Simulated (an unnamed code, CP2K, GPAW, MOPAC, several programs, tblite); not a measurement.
# GaCl3 from cheap methods to r2SCAN, part 2 of 3

GaCl3 is computed with 9 methods of unlike cost, up to r2SCAN.

Several programs; a static lattice, no spin polarisation.

## (4) GFN2-xTB (tight binding, tblite 0.8.0)

Input file run.py:

```python
import json
from ase import Atoms
from ase.build import make_supercell
from ase.units import Bohr, GPa, Hartree
from tblite.interface import Calculator

atoms = Atoms(['Ga', 'Ga', 'Cl', 'Cl', 'Cl', 'Cl', 'Cl', 'Cl'],
              cell=[[5.96140913, -3.37347281, 0.02002516], [5.96140913, 3.37347281, 0.02002516], [-4.0850181, 0.0, 5.63206024]],
              scaled_positions=[[0.340128405, 0.340128405, 0.767526507], [0.659871595, 0.659871595, 0.232473493], [0.258588486, 0.741411514, 0.0], [0.741411514, 0.258588486, 0.0], [0.306561142, 0.306561142, 0.431851127], [0.693438858, 0.693438858, 0.568148873], [0.1764531, 0.1764531, 0.803033635], [0.8235469, 0.8235469, 0.196966365]],
              pbc=True)
cluster = make_supercell(atoms, [[-1, -1, -2], [2, -2, 0], [0, 0, 2]])
calc = Calculator('GFN2-xTB', cluster.numbers, cluster.positions / Bohr, lattice=cluster.cell[:] / Bohr, periodic=cluster.pbc)
calc.set('temperature', 0.02 / Hartree)
calc.set('max-iter', 150)
res = calc.singlepoint()
levels = res.get('orbital-energies') * Hartree
nv = round(res.get('orbital-occupations').sum() / 2)
cells = len(cluster) // len(atoms)
out = {'energy_per_cell': res.get('energy') * Hartree / cells, 'homo': levels[nv - 1], 'lumo': levels[nv],
       'stress': (-res.get('virial') * Hartree / cluster.get_volume() / GPa).tolist(), 'charges': res.get('charges')[:len(atoms)].tolist(), 'electrons': 2 * nv / cells}
json.dump(out, open('results.json', 'w'))
for key, value in out.items():
    print(key, value)
```

Command:

```console
python run.py
```

What it wrote:

```text
------------------------------------------------------------
  cycle        total energy    energy error   density error
------------------------------------------------------------
      1     -237.8986720127  -2.3808983E+02   4.0853063E-01
      2     -241.6350685030  -3.7363965E+00   3.9373580E-01
      3     -241.6490479709  -1.3979468E-02   3.0740824E-01
      4     -241.6689416902  -1.9893719E-02   2.2807140E-02
      5     -241.6775028523  -8.5611620E-03   1.8008885E-02
      6     -241.6595696675   1.7933185E-02   3.0364209E-02
      7     -241.6786737555  -1.9104088E-02   3.4737712E-03
      8     -241.6786824039  -8.6483825E-06   3.1173194E-03
      9     -241.6789174683  -2.3506443E-04   2.5833446E-03
     10     -241.6789550909  -3.7622599E-05   1.0852715E-03
     11     -241.6789796383  -2.4547382E-05   8.6352471E-04
     12     -241.6789955403  -1.5902036E-05   1.8148049E-04
     13     -241.6789955422  -1.8816877E-09   1.7818296E-04
     14     -241.6789961638  -6.2159535E-07   1.1990433E-04
     15     -241.6789964094  -2.4561200E-07   6.4719880E-05
     16     -241.6789965195  -1.1009408E-07   4.8816555E-05
     17     -241.6789965106   8.8811305E-09   3.4917105E-05
     18     -241.6789965296  -1.8948100E-08   2.4262648E-05
     19     -241.6789965385  -8.9368655E-09   1.3596593E-05
------------------------------------------------------------

energy_per_cell -822.0525585989307
homo -12.372092208022162
lumo -7.473213227734111
stress [[-2.6394653256893053, -1.7399601460341567e-08, 0.10731837100154239], [-1.7399601471123403e-08, -4.2337331058980885, 3.974864461666347e-10], [0.10731837100154216, 3.974864889233733e-10, -2.179925871016759]]
charges [-0.09203626937862763, -0.09203294869262679, 0.08653352330449182, 0.08653321149592146, -0.004447451657851798, -0.004449085439833996, 0.009948393387105247, 0.009948660503604309]
electrons 48.0
```

Gap 4.90 eV; pressure -3.0 GPa. The 64 atoms of the cluster fold only a few k-points onto the zone centre, so gap and energy may not be converged in the cluster's size.

Further single points at scaled volumes (the reference cell, shape and fractional coordinates held; logs not shown):

| volume (Å³/atom) | energy (meV/atom, from the lowest) |
| --- | --- |
| 24.98 | 0.7 |
| 26.68 | 0.0 |
| 28.39 | 23.0 |
| 30.09 | 61.9 |
| 31.79 | 111.3 |

A third-order Birch-Murnaghan fit gives V₀ = 25.84 Å³ an atom and B₀ = 41 GPa, with shape and fractional coordinates held.

## (5) PBE/DZVP (small basis, CP2K 2026.2)

A small atomic basis brings errors of its own in gap and pressure, and the grid adds noise to the pressure.

Input file run.inp:

```
&GLOBAL
 PROJECT run
 RUN_TYPE ENERGY_FORCE
 PRINT_LEVEL LOW
&END GLOBAL
&FORCE_EVAL
 METHOD QS
 STRESS_TENSOR ANALYTICAL
 &DFT
  BASIS_SET_FILE_NAME BASIS_MOLOPT
  POTENTIAL_FILE_NAME GTH_POTENTIALS
  &QS
   EXTRAPOLATION USE_GUESS
  &END QS
  &MGRID
   CUTOFF 500
   REL_CUTOFF 50
  &END MGRID
  &XC
   &XC_FUNCTIONAL PBE
   &END XC_FUNCTIONAL
  &END XC
  &KPOINTS
   SCHEME MONKHORST-PACK 5 5 5
   SYMMETRY F
   FULL_GRID F
  &END KPOINTS
  &SCF
   ADDED_MOS 14
   EPS_SCF 1e-6
   MAX_SCF 80
   &DIAGONALIZATION
   &END DIAGONALIZATION
   &MIXING
    METHOD BROYDEN_MIXING
    ALPHA 0.3
   &END MIXING
   &SMEAR
    METHOD FERMI_DIRAC
    ELECTRONIC_TEMPERATURE [K] 232
   &END SMEAR
   &PRINT
    &ITERATION_INFO
    &END ITERATION_INFO
   &END PRINT
  &END SCF
  &PRINT
   &BAND_STRUCTURE
    FILE_NAME bands.bs
    ADDED_MOS 6
    &KPOINT_SET
     UNITS B_VECTOR
     SPECIAL_POINT 0.00000000 0.00000000 0.00000000
     NPOINTS 0
    &END KPOINT_SET
    &KPOINT_SET
     UNITS B_VECTOR
     SPECIAL_POINT 0.37157961 -0.37157961 0.00000000
     NPOINTS 0
    &END KPOINT_SET
    &KPOINT_SET
     UNITS B_VECTOR
     SPECIAL_POINT 0.62842039 0.37157961 0.00000000
     NPOINTS 0
    &END KPOINT_SET
    &KPOINT_SET
     UNITS B_VECTOR
     SPECIAL_POINT 0.50000000 0.50000000 0.00000000
     NPOINTS 0
    &END KPOINT_SET
    &KPOINT_SET
     UNITS B_VECTOR
     SPECIAL_POINT 0.00000000 0.00000000 0.50000000
     NPOINTS 0
    &END KPOINT_SET
    &KPOINT_SET
     UNITS B_VECTOR
     SPECIAL_POINT 0.24981945 -0.24981945 0.50000000
     NPOINTS 0
    &END KPOINT_SET
    &KPOINT_SET
     UNITS B_VECTOR
     SPECIAL_POINT -0.24981945 -0.75018055 0.50000000
     NPOINTS 0
    &END KPOINT_SET
    &KPOINT_SET
     UNITS B_VECTOR
     SPECIAL_POINT -0.50000000 -0.50000000 0.50000000
     NPOINTS 0
    &END KPOINT_SET
    &KPOINT_SET
     UNITS B_VECTOR
     SPECIAL_POINT 0.00000000 -0.50000000 0.50000000
     NPOINTS 0
    &END KPOINT_SET
    &KPOINT_SET
     UNITS B_VECTOR
     SPECIAL_POINT 0.08333300 0.08333300 0.11458300
     NPOINTS 0
    &END KPOINT_SET
    &KPOINT_SET
     UNITS B_VECTOR
     SPECIAL_POINT 0.25000000 0.00000000 0.00000000
     NPOINTS 0
    &END KPOINT_SET
    &KPOINT_SET
     UNITS B_VECTOR
     SPECIAL_POINT 0.00000000 0.25000000 0.00000000
     NPOINTS 0
    &END KPOINT_SET
    &KPOINT_SET
     UNITS B_VECTOR
     SPECIAL_POINT 0.00000000 0.00000000 0.25000000
     NPOINTS 0
    &END KPOINT_SET
    &KPOINT_SET
     UNITS B_VECTOR
     SPECIAL_POINT 0.25000000 0.25000000 0.00000000
     NPOINTS 0
    &END KPOINT_SET
    &KPOINT_SET
     UNITS B_VECTOR
     SPECIAL_POINT 0.25000000 0.00000000 0.25000000
     NPOINTS 0
    &END KPOINT_SET
    &KPOINT_SET
     UNITS B_VECTOR
     SPECIAL_POINT 0.00000000 0.25000000 0.25000000
     NPOINTS 0
    &END KPOINT_SET
    &KPOINT_SET
     UNITS B_VECTOR
     SPECIAL_POINT 0.25000000 0.25000000 0.25000000
     NPOINTS 0
    &END KPOINT_SET
   &END BAND_STRUCTURE
  &END PRINT
 &END DFT
 &SUBSYS
  &CELL
   A 6.84975318 0.00000000 0.00000000
   B 3.52691263 5.87196781 0.00000000
   C -3.53876711 -2.00252441 5.64575051
  &END CELL
  &COORD
   SCALED
   Ga 0.34012840 0.34012840 0.76752651
   Ga 0.65987160 0.65987160 0.23247349
   Cl 0.25858849 0.74141151 0.00000000
   Cl 0.74141151 0.25858849 0.00000000
   Cl 0.30656114 0.30656114 0.43185113
   Cl 0.69343886 0.69343886 0.56814887
   Cl 0.17645310 0.17645310 0.80303364
   Cl 0.82354690 0.82354690 0.19696636
  &END COORD
  &KIND Ga
   BASIS_SET DZVP-MOLOPT-SR-GTH
   POTENTIAL GTH-PBE
  &END KIND
  &KIND Cl
   BASIS_SET DZVP-MOLOPT-SR-GTH
   POTENTIAL GTH-PBE
  &END KIND
 &END SUBSYS
 &PRINT
  &STRESS_TENSOR
  &END STRESS_TENSOR
  &FORCES
  &END FORCES
 &END PRINT
&END FORCE_EVAL
```

Command:

```console
cp2k.psmp -i run.inp
```

What it wrote, shortened:

```text
[...]
 CP2K| version string:                                       CP2K version 2026.2
[...]
                             - Atoms:                                          8
[...]
                             - Spherical basis functions:                    128
[...]
 Number of electrons:                                                         68
[...]
  *** SCF run converged in    14 steps ***
[...]
  Overlap energy of the core charge distribution:               0.00000003692969
  Self energy of the core charge distribution:               -396.87044274250343
  Core Hamiltonian energy:                                    105.23699279828341
  Hartree energy:                                              90.31595019432818
  Exchange-correlation energy:                                -37.98265429172843
  Electronic entropic energy:                                  -0.00000000000000
  Fermi energy:                                                 0.06253043858128
  Total energy:                                              -239.30015400469060
  Total energy (extrapolated to T->0):                       -239.30015400469060
[...]
 ENERGY| Total FORCE_EVAL ( QS ) energy [hartree]           -239.300166012755483
[...]
```

Gap 4.03 eV; pressure 2.6 GPa.

Further single points at scaled volumes (the reference cell, shape and fractional coordinates held; logs not shown):

| volume (Å³/atom) | energy (meV/atom, from the lowest) |
| --- | --- |
| 24.98 | 147.7 |
| 26.68 | 59.2 |
| 28.39 | 13.7 |
| 30.09 | 0.0 |
| 31.79 | 9.9 |

A third-order Birch-Murnaghan fit gives V₀ = 30.14 Å³ an atom and B₀ = 39 GPa, with shape and fractional coordinates held.

## (6) coarse PBE (low cutoff and mesh, the unnamed code)

Input file input.yaml:

```yaml
crystal:
  lattice:
    - [5.9614091283, -3.3734728123, 0.0200251643]
    - [5.9614091283, 3.3734728123, 0.0200251643]
    - [-4.0850181045, 0.0, 5.6320602444]
  atoms:
    - { symbol: Ga, position: [0.3401284049, 0.3401284049, 0.7675265072] }
    - { symbol: Ga, position: [0.6598715951, 0.6598715951, 0.2324734928] }
    - { symbol: Cl, position: [0.2585884861, 0.7414115139, 0.0] }
    - { symbol: Cl, position: [0.7414115139, 0.2585884861, 0.0] }
    - { symbol: Cl, position: [0.3065611421, 0.3065611421, 0.4318511266] }
    - { symbol: Cl, position: [0.6934388579, 0.6934388579, 0.5681488734] }
    - { symbol: Cl, position: [0.1764530999, 0.1764530999, 0.8030336351] }
    - { symbol: Cl, position: [0.8235469001, 0.8235469001, 0.1969663649] }
kpoints:
  mp_grid: { grid: [2, 2, 2] }
  band_path:
    path:
      - [0.0, 0.0, 0.0]
      - [0.3715796112, -0.3715796112, 0.0]
      - [0.6284203888, 0.3715796112, 0.0]
      - [0.5, 0.5, 0.0]
      - [0.0, 0.0, 0.5]
      - [0.2498194494, -0.2498194494, 0.5]
      - [-0.2498194494, -0.7501805506, 0.5]
      - [-0.5, -0.5, 0.5]
      - [0.0, -0.5, 0.5]
      - [0.083333, 0.083333, 0.114583]
    npoints: 1
hamiltonian:
  xc: pbe
scf:
  occupations: { method: fermi_dirac, width: 0.02 }
  n_extra_bands: 6
output:
  forces: true
  stress: true
  eigenvalues: true
basis:
  ecutwfc: 260
```

Command:

```console
dft run input.yaml --threads 2 --pin off --max-ram 3686MiB --backend cpu --events-out ev --progress --plain --runs-dir out
```

What it wrote:

```text
Warning: basis.ecutwfc = 260 eV is below the records' recommended 420 eV, and the density's cutoff is lower with it unless basis.ecutrho_ratio is high enough to keep the records' density cutoff: compare with a run at a higher cutoff
Warning: RAYON_NUM_THREADS=2 ignored (pool sized by the plan → 2); use --threads N
scf.n_extra_bands = 6 over 34 filled bands (N_el = 68.0): the run solves 40 bands
Engine: dft, aarch64-unknown-linux-gnu
Pseudopotentials: kind: paw
Pseudopotential: Ga, paw, valence charge 13, recommended cutoff 420 eV (normal), Ga.paw
Pseudopotential: Cl, paw, valence charge 7, recommended cutoff 420 eV (normal), Cl.paw
Functional definition: PBE
  parameter kappa = 0.804
  parameter beta = 0.06672455060314922
  exchange = pbe_x(kappa = kappa, mu = beta*pi^2/3)
  correlation = pbe_c(beta = beta)
Crystal: 8 atoms, lattice volume = 227.081 Å³
Basis set: ecut = 260 eV, 2133 PW (Γ), exchange–correlation on 80×80×80 points (8 copies of the dense FFT grid, shifted against one another)
Bands: 40, of which v1, the nominal top of the filled ones, is band 34 counted from 1 (33 counted from 0)
Symmetry: 4 space group operations
Space group: C2/m (ITA 12), of the structure as read, at distance tolerance 6.1e-5 Å
k-points: 6 of 8
Non-local potential: Ga, projectors of the file, l = 0: 2, l = 1: 2, l = 2: 3, l = 3: 1
Non-local potential: Cl, projectors of the file, l = 0: 2, l = 1: 2, l = 2: 2
PAW form: soft (Blöchl's): semilocal exchange-correlation on the pseudo side does not see the compensation charge
PAW one-centre angular grid: Ga, 590 points (default); XC on 64 Gauss nodes
PAW one-centre angular grid: Cl, 110 points (default); XC on 64 Gauss nodes
Initial density: superposition of atomic densities (neutral atoms: chi_scale 0, normalization atom), corrected by the library's trained network
Initial wavefunctions: pseudopotential atomic-orbital guess
Functional: x = pbe(κ = 0.804, μ = 0.2195149727645171), c = pbe(β = 0.06672455060314922)
SCF iter   1: F=—  HF=-14049.901106 eV  |F-HF|=—  |Δ(HF+E_count)|=         —  Δρ=4.19e-3  dr2=1.36e-2  ethr=1.77e-3  ⟨swp⟩=7.2  Hψ=985  notcnv=0
preconditioner: auto → Resta (q_TF=auto, 2.232 Å⁻¹)  ε∞=3.2  [insulator: Δε(μ)=4.126 eV  Ē_g=13.721 eV  σ=0.020 eV  W_gap=1.00  n_scr=54 (ndim 8)  ℏωp=20.3 eV  f_vac=0.151  D(μ)=0.00/eV (n_scr^D=0)  ε∞_Penn≈3.2]
SCF iter   2: F=—  HF=-14049.720617 eV  |F-HF|=—  |Δ(HF+E_count)|=   1.80e-1  Δρ=5.41e-3  dr2=3.97e-2  ethr=2.01e-5  ⟨swp⟩=3.0  Hψ=712  notcnv=0  defer=10
SCF iter   3: F=—  HF=-14049.717306 eV  |F-HF|=—  |Δ(HF+E_count)|=   3.31e-3  Δρ=2.50e-3  dr2=7.09e-3  ethr=2.01e-5  ⟨swp⟩=4.0  Hψ=474  notcnv=0  defer=10
SCF iter   4: F=—  HF=-14049.714695 eV  |F-HF|=—  |Δ(HF+E_count)|=   2.61e-3  Δρ=2.29e-4  dr2=1.41e-4  ethr=1.04e-5  ⟨swp⟩=2.0  Hψ=364  notcnv=0  defer=10
SCF iter   5: F=—  HF=-14049.714690 eV  |F-HF|=—  |Δ(HF+E_count)|=   4.49e-6  Δρ=6.31e-5  dr2=5.73e-6  ethr=2.07e-7  ⟨swp⟩=2.0  Hψ=413  notcnv=0  defer=10
SCF iter   6: F=—  HF=-14049.714705 eV  |F-HF|=—  |Δ(HF+E_count)|=   1.51e-5  Δρ=1.31e-5  dr2=4.33e-7  ethr=8.43e-9  ⟨swp⟩=2.0  Hψ=408  notcnv=0  defer=10
SCF iter   7: F=-14049.714705 eV  HF=-14049.714705 eV  |F-HF|=3.44e-8  |Δ(HF+E_count)|=   1.88e-7  Δρ=2.97e-6  dr2=4.35e-8  ethr=1.47e-10  ⟨swp⟩=9.0  Hψ=989  notcnv=0
SCF 1 converged in 7 iterations: F = -14049.714705 eV  dr2 = 4.35e-8
NSCF: frozen V_eff on 10 k-points
SCF converged after 7 iterations
Free energy (F): -14049.714705 eV
Harris-Foulkes:  -14049.714705 eV  (|F-HF|=3.44e-8)
Internal energy: -14049.714705 eV  (E = F + TS)
E sigma→0 (E₀):  -14049.714705 eV
Fermi energy:    2.543912 eV
--- Per-component energies (eV) ---
  E_band       = -476.921985
  E_kinetic    = 1196.279992
  E_local      = -7422.294674  (includes V_loc(G=0)·N_el)
  E_nonlocal   = 1054.216284
  E_hartree    = 3203.747823
  E_xc         = -776.419665
  E_vxc        = -842.424975  (∫ρ·V_xc dr)
  E_paw        = -7965.809660  (= ΣΔE_a)
  E_vpaw       = -870.156735  (= ΣTr[D̂ρ^β])
  E_aug_tail   = -0.038820  (compensation charges beyond the density's cutoff)
  E_ewald      = -3339.395986
  E_smearing   = -0.000000  (= −TS)
  E_closure    = 0.000000  (closes the sum)
  Σ components = -14049.714705   (vs F -14049.714705, Δ=0.00e0)
--- Forces (eV/Å), atoms counted from 1 ---
  atom   1  Ga     0.04979303     0.00000000     0.03122394
  atom   2  Ga    -0.04979303    -0.00000000    -0.03122394
  atom   3  Cl     0.00000000     0.20869780    -0.00000000
  atom   4  Cl    -0.00000000    -0.20869780     0.00000000
  atom   5  Cl     0.17963458     0.00000000    -0.24612752
  atom   6  Cl    -0.17963458    -0.00000000     0.24612752
  atom   7  Cl    -0.33161167    -0.00000000     0.00333201
  atom   8  Cl     0.33161167     0.00000000    -0.00333201
  max |Σ_I F_I| component: 4.34e-19 eV/Å
--- Stress (GPa, compression-positive) ---
        2.677326       0.000000      -0.132432
        0.000000       2.137660      -0.000000
       -0.132432      -0.000000       2.496497
  P = ⅓ Tr σ = 2.4372 GPa (24.372 kbar)
--- Band table (eV; the first three rows and the last of 6) ---
[... 4 lines left out ...]
```

It took 2.8 s on 2 threads of Arm Neoverse N1, shared host; peak memory 0.36 GiB.

Gap 4.10 eV; pressure 2.4 GPa.

Further single points at scaled volumes (the reference cell, shape and fractional coordinates held; logs not shown):

| volume (Å³/atom) | energy (meV/atom, from the lowest) |
| --- | --- |
| 26.11 | 77.1 |
| 27.25 | 39.8 |
| 28.39 | 22.3 |
| 29.52 | 7.2 |
| 30.66 | 0.0 |
| 31.79 | 12.0 |

No fit is made from these points.

(Part 2 of 3 ends here.)
